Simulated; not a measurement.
# Trial inputs on Mo₂C

The reference input for the program (plane-wave DFT with PAW):

```yaml
crystal:
  lattice:
    - [3.0560497016, 0.0, 0.0]
    - [-1.5280248508, 2.6466166768, 0.0]
    - [0.0, 0.0, 4.63895685]
  atoms:
    - { symbol: Mo, position: [0.33333333, 0.66666667, 0.24976843] }
    - { symbol: Mo, position: [0.66666667, 0.33333333, 0.75023157] }
    - { symbol: C, position: [0.0, 0.0, 0.5] }
basis:
  ecutwfc: 420
kpoints:
  mp_grid: { grid: [9, 9, 6] }
hamiltonian:
  xc: pbe
scf:
  occupations: { method: gaussian, width: 0.1 }
output:
  forces: true
  stress: true
  eigenvalues: true
```

Command:

```bash
dft run input.yaml --threads 1 --pin off --max-ram 1331MiB --backend cpu --events-out ev --progress --plain --runs-dir out
```

The run converges in 6 SCF iterations on 62 irreducible k-points: pressure 1.88 GPa, largest force 0.044 eV/Å, no gap.

These settings were drawn at random to show what each does; none of the numbers is a converged property of the crystal. Each trial's input is given as a difference from the reference's; energies are extrapolated to zero smearing where there is one, and pressure is positive in compression.

Trial 1:

```diff
 basis:
-  ecutwfc: 420
+  ecutrho_ratio: 4
 kpoints:
-  mp_grid: { grid: [9, 9, 6] }
+  mp_grid: { grid: [6, 6, 4] }
 hamiltonian:
+  pseudopotentials: { kind: paw, source: dft }
 output:
+  bader: true
```

The run converges in 8 SCF iterations on 24 irreducible k-points: at 820 eV, the cutoff that these potentials take when none is typed, pressure 1.83 GPa, largest force 0.055 eV/Å, no gap.

Time and hardware: of two timed runs behind this (PBE single point; inputs of 3 atoms), the shorter took 1 s of wall time and the longer 14 s, on one thread (processor not recorded). The program was a development build.
